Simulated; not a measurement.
# CdHg2SO6: Hg-201 nuclear quadrupole resonance

Cell: a computed structure from the Materials Project (it need not be an observed phase).

Space group P-1 (No. 2); a = 6.8853, b = 7.3749, c = 7.5760 Å, α = 73.03°, β = 66.89°, γ = 63.58°.

```
site  Wyckoff  site symmetry       x       y       z
  Cd       2i              1  0.6691  0.8702  0.7756
 Hg3       2i              1  0.1575  0.3597  0.7830
 Hg4       2i              1  0.3408  0.6365  0.2176
   S       2i              1  0.2076  0.8644  0.6949
  O9       2i              1  0.0306  0.1113  0.1776
 O11       2i              1  0.5487  0.8016  0.1362
 O12       2i              1  0.3414  0.8251  0.8272
 O14       2i              1  0.7959  0.9392  0.4383
 O15       2i              1  0.8505  0.5313  0.7331
 O18       2i              1  0.6900  0.3093  0.4152
```

One atom of each set is listed.

The numbers come from a DFT calculation (PBE, plane waves and PAW, scalar-relativistic, 420 eV cutoff, Γ-centred 4×3×3 k-points, Fermi–Dirac smearing 0.02 eV).

Hg-201: I = 3/2, Q = 387.0 mb (year-2017 value). Static lattice, zero field.

(1) Predict the zero-field Hg-201 lines of each site.

Answers

(1) For I = 3/2 there is one line, ν = (|C_Q|/2)(1 + η²/3)^½.

```tsv
site	atoms	V_zz (10²¹ V/m²)	C_Q (MHz)	η	line frequencies (MHz)
Hg3	2	-47.0	-440	0.10	220.3
Hg4	2	-45.7	-427	0.30	216.8
```

At Hg3 and Hg4 V_zz points along the line of its two bonds (within 2°) in each case.

The largest force is 0.3 eV/Å, so the atoms aren't at the calculated equilibrium and relaxing them would move these values. Spin–orbit coupling is left out, which by the program's warning shifts gradients at and beside heavy atoms such as Hg by some per cent, and by up to a factor of two.

Timing: the run behind this (20 atoms in its input) needed 85 s of wall time on one thread of Arm Neoverse V1. Launch command: `dft run input.yaml --threads 1 --pin off --max-ram 2560MiB --backend cpu --events-out ev --progress --plain --runs-dir out`. The host was shared with other jobs. The program was a development build.
